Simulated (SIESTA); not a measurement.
InRh under changes of volume

One of the cells (16.323 Å³/atom); the others are scaled copies at fixed shape and fractional positions:

```xyz
2
Lattice="3.1960 0.0000 0.0000 0.0000 3.1960 0.0000 0.0000 0.0000 3.1960" Properties=species:S:1:pos:R:3 pbc="T T T"
In    1.5980    1.5980    1.5980
Rh    0.0000    0.0000    0.0000
```

* Program: SIESTA 5.4.2
* Functional: LDA
* Potentials or basis: PseudoDojo 0.4 standard (LDA files)
* Basis: DZP (energy shift 0.003 Ry; two zetas on semicore shells)
* Grid cutoff: 800 Ry
* Energy shift: 0.003 Ry
* k mesh: 8 × 8 × 8
* Occupations: fermi-dirac, width 0.05 eV
* Spin: no spin polarisation

| volume (Å³/atom) | energy over the lowest point (meV/atom) | pressure (GPa) |
| --- | --- | --- |
| 15.343 | ? | ? |
| 15.670 | 1.86 | 2.9 |
| 15.996 | 0.00 | -1.0 |
| 16.323 | 6.03 | -4.6 |
| 16.649 | 18.76 | -7.7 |
| 16.976 | 37.61 | -10.6 |
| 17.302 | 61.86 | -13.0 |

Task: What does the run at 15.343 Å³/atom give?

Result: Energy over the lowest point 12.35 meV/atom; pressure 7.6 GPa.

Worked out: A Birch-Murnaghan fit of order 3 (a polynomial in V^(-2/3)) to the other rows has its minimum at 15.90 Å³/atom with B0 = V·E''(V) = 191 GPa and B' = 4.9. It gives 12.40 meV/atom at 15.343 Å³/atom, against the run's 12.35, and -dE/dV = 7.5 GPa, against 7.6.

Energies are extrapolated to zero smearing.

Caveats: the basis of atomic orbitals isn't converged, which shifts pressures, moduli and gaps.

Cost: 7 timed runs behind this (LDA single point; inputs of 2 atoms) took 2.2 to 2.9 min of wall time each (median 2.6 min), on one thread of Arm Neoverse V1. Launch command of the longest: `siesta < InRh.fdf > InRh.out 2>&1`. The hosts were shared, so the times are rough.
